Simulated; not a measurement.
# Cu2S (Fm-3m): zero-pressure volume and bulk modulus with RPBE + D4

One table from this session's results is given with a row withheld; the runs are named, their logs left out.

Computed with an electronic-structure code (DFT RPBE + D4, scalar-relativistic, plane waves, PAW, unless a step's input says otherwise).

## The starting structure

Symmetry: Fm-3m, No. 225, cubic system. The conventional cell has a = 5.553 Å, b = 5.553 Å, c = 5.553 Å, α = 90.00°, β = 90.00°, γ = 90.00°. Cu (site symmetry -43m) is surrounded by 4 S at 2.40 Å. S (site symmetry m-3m) has 8 Cu at 2.40 Å in its first shell of neighbours.

As a file:

```cif
data_structure
_symmetry_space_group_name_H-M 'P 1'
_symmetry_Int_Tables_number 1
_cell_length_a 3.9265
_cell_length_b 3.9265
_cell_length_c 3.9265
_cell_angle_alpha 60.000
_cell_angle_beta 60.000
_cell_angle_gamma 60.000
_cell_volume 42.81
loop_
_atom_site_label
_atom_site_type_symbol
_atom_site_fract_x
_atom_site_fract_y
_atom_site_fract_z
_atom_site_occupancy
Cu1 Cu 0.75000 0.75000 0.75000 1
Cu2 Cu 0.25000 0.25000 0.25000 1
S1 S 0.00000 0.00000 0.00000 1
```

An earlier run on this cell at PBE gave 1.33 GPa at 14.269 Å³/atom (8×8×8 mesh), metallic.

The first run:

Contents of input.yaml:

```yaml
crystal:
  lattice:
    - [0.0, 2.7764781239, 2.7764781239]
    - [2.7764781239, 0.0, 2.7764781239]
    - [2.7764781239, 2.7764781239, 0.0]
  atoms:
    - { symbol: Cu, position: [0.75, 0.75, 0.75] }
    - { symbol: Cu, position: [0.25, 0.25, 0.25] }
    - { symbol: S, position: [0.0, 0.0, 0.0] }
basis:
  ecutwfc: 420
  ecutrho_ratio: 4
kpoints:
  mp_grid: { grid: [8, 8, 8] }
hamiltonian:
  xc: rpbe
  dispersion: d4
scf:
  occupations: { method: gaussian, width: 0.05 }
output:
  forces: true
  stress: true
  eigenvalues: true
```

Command:

```sh
$ dft run input.yaml --threads 4 --pin off --max-ram 8192MiB --backend cpu --events-out ev --progress --plain --runs-dir out
```

Among the steps run: At the given cell; Stepping to 13.799 Å³/atom; Stepping to 13.583 Å³/atom; Volume × 0.98 of the new zero; Volume × 1.02 of the new zero; Volume × 0.96 of the new zero; Volume × 1.04 of the new zero.

One of the session's tables, all rows but one given; the rest of the session is left out.

It belongs to the step «Energy and pressure against volume». 

| volume (Å³/atom) | energy (meV/atom) | pressure (GPa) |
| --- | --- | --- |
| 13.039 | 8.52 | 5.19 |
| 13.311 | 2.07 | 2.45 |
| 13.583 | 0.00 | 0.03 |
| 13.854 | ? | ? |
| 14.126 | 7.07 | -4.03 |

Estimate the missing values for volume (Å³/atom) = 13.854.

Worked estimate for «energy (meV/atom)». A straight line through the neighbours (13.583, 0.00) and (14.126, 7.07) gives 0.00 + (7.07 − 0.00) × (13.854 − 13.583) / (14.126 − 13.583) = 3.53; a parabola fitted to 3 rows on both sides gives 1.66.

**Answer.** energy (meV/atom): 1.82; pressure (GPa): -2.12. In «energy (meV/atom)» the line misses by +1.71 and the parabola by -0.16.

Cost: 8 of the runs behind this (inputs of 3 atoms) needed 0.85 to 0.86 s of wall time each (median 0.85 s), on 4 threads of Arm Neoverse V1. Of these: PBE single point, 0.86 s. The hosts were shared, so the times are rough. The program was a development build.
